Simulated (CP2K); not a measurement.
CaC2: equation of state with PBEsol

The system is CaC2.

```xyz
3
Lattice="4.2115 0.0000 0.0000 0.6578 4.1598 0.0000 -2.4347 -2.0799 2.7355" Properties=species:S:1:pos:R:3 pbc="T T T"
Ca    0.0000    0.0000    0.0000
C     1.9580    1.6727    0.0000
C     2.9113    2.4871    0.0000
```

The cell comes from a database or a generator and needn't be the stable form of this composition.

```yaml
Program: CP2K 2026.2
Task: equation of state
Functional: PBEsol
Potentials_or_basis: POTENTIAL_UZH Ca GTH-PBE-q10, C GTH-PBE-q4; TZVP-MOLOPT-PBE-GTH basis
Density_cutoff: 6123 eV
k_mesh: 10 × 10 × 10
Occupations: fermi-dirac, width 0.05 eV
Spin: no spin polarisation
```

```json
{"Equilibrium volume": "15.93 Å³/atom", "Bulk modulus at fixed shape and positions": "95 GPa", "Pressure derivative of the bulk modulus": "3.8"}
```

Energy against volume, from the lowest point:
| volume (Å³/atom) | energy (meV/atom) |
| --- | --- |
| 15.016 | 16.92 |
| 15.335 | 6.88 |
| 15.655 | 1.38 |
| 15.974 | 0.00 |
| 16.294 | 2.35 |
| 16.613 | 8.10 |
| 16.933 | 16.94 |

All runs of the series together: 5.3 min on 1 thread of Arm Neoverse V1, on a shared host.

Caveat: the cell was scaled at fixed shape and fractional positions, which overstates the stiffness of a crystal with free parameters, most of all of layers and chains; the potentials were made for another functional, which shifts forces and pressure; the basis of atomic orbitals isn't converged, which shifts pressures, moduli and gaps.
